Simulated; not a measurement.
Space group P2_1/c (No. 14). a = 4.669 Å, b = 6.891 Å, c = 7.857 Å, α = 90.00°, β = 112.33°, γ = 90.00°
| atom | site | symmetry | x | y | z |
| --- | --- | --- | --- | --- | --- |
| Li | 4e | 1 | 0.5000 | 0.4893 | 0.8050 |
| Al | 4e | 1 | 0.0984 | 0.1965 | 0.9195 |
| H | 4e | 1 | 0.7322 | 0.2353 | 0.7978 |
| H | 4e | 1 | 0.2667 | 0.4122 | 0.9583 |
| H | 4e | 1 | 0.1422 | 0.1176 | 0.1245 |
| H | 4e | 1 | 0.2775 | 0.0615 | 0.8280 |

Equation of state of this LiAlH4 structure (not necessarily the ground state), with shape and atoms relaxed at each volume where symmetry leaves them free. Theory: DFT PBE+D3(BJ), scalar-relativistic, plane waves, PAW.

Plane waves to 420 eV, a k mesh through Γ of 6×4×4 on the computed 24-atom cell and Gaussian smearing (0.02 eV); no spin polarisation.

```csv
V (Å³/atom),E − E(largest V) (meV/atom),P (GPa),gap on mesh (eV)
8.576,3.94,2.47,3.91
8.868,0.13,1.73,3.98
9.161,-2.41,1.09,4.04
9.453,-3.84,0.51,4.11
9.745,-4.29,0.00,4.18
10.038,-3.85,-0.45,4.26
10.330,-2.66,-0.86,4.31
10.720,0.00,-1.33,4.41
```

Q: Fit a third-order Birch–Murnaghan equation to E(V).

A: V0 = 9.74 Å³/atom, B0 = 16 GPa, B0' = 3.1.

Cost: 8 runs of about 6.6 core-minutes in all, on AMD EPYC 9R45 (Zen 5) (shared hosts).